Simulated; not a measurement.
Crystal: NbTe2.

```
Te Nb
1.0
     3.72046    0.00000    0.00000
    -1.86023    3.22202    0.00000
     0.00000    0.00000    7.14827
Te Nb
2 1
Direct
  0.33333 0.66667 0.25437
  0.66667 0.33333 0.74563
  0.00000 0.00000 0.00000
```

Measurements of this composition are mostly on another form, of space group No. 12.

* Program: an electronic-structure code
* Task: relaxation of cell and atoms
* Functional: PBE0
* Potentials or basis: built-in PAW
* Cutoff: 420 eV (not typed: the program's choice for these potentials)
* k mesh: 6 × 6 × 2
* Occupations: fermi-dirac, width 0.05 eV
* Spin: no spin polarisation

At the start: volume 28.56 Å³/atom.

**Question.** How do energy, volume and symmetry change on relaxing?

**Answer.** It ends after 6 steps and the volume is 28.29 Å³/atom (-0.9 %); space group P-3m1 (No. 164, to 0.05 Å).

The path:
| step | energy change (eV) | largest force (eV/Å) | volume (Å³) |
| --- | --- | --- | --- |
| 1 | 0.0000 | 0.2972 | 85.69 |
| 2 | -0.0358 | 0.0388 | 83.41 |
| 3 | -0.0368 | 0.0094 | 83.76 |
| 4 | -0.0373 | 0.0229 | 84.27 |
| 5 | -0.0375 | 0.0028 | 84.88 |
| 6 | -0.0372 | 0.0028 | 84.88 |

Final structure:
```
CELL_PARAMETERS angstrom
3.64255 0.00000 0.00000
-1.82127 3.15454 0.00000
0.00000 0.00000 7.38652
ATOMIC_POSITIONS crystal
Te 0.33333 0.66667 0.24709
Te 0.66667 0.33333 0.75291
Nb 0.00000 0.00000 0.00000
```

Caveat: the k mesh is coarse (spacing up to 0.44 Å⁻¹), so the values aren't converged, least of all with exact exchange; the plane-wave basis is chosen anew once the cell has moved, so the energies of steps on either side of that aren't comparable; this functional lacks dispersion, which binds the layers, so the pressure and a relaxed spacing across them are unreliable; the PAW data sets come from PBE, with cores solved anew for the run's functional, which leaves a small shift of forces and pressure.

Run time: the PBE0 cell relaxation behind this (3 atoms in its input) took 91 s of wall time on one NVIDIA H100 GPU, with 2 threads of AMD EPYC 7R13 (Zen 3). The host was shared, and the program was a development build.
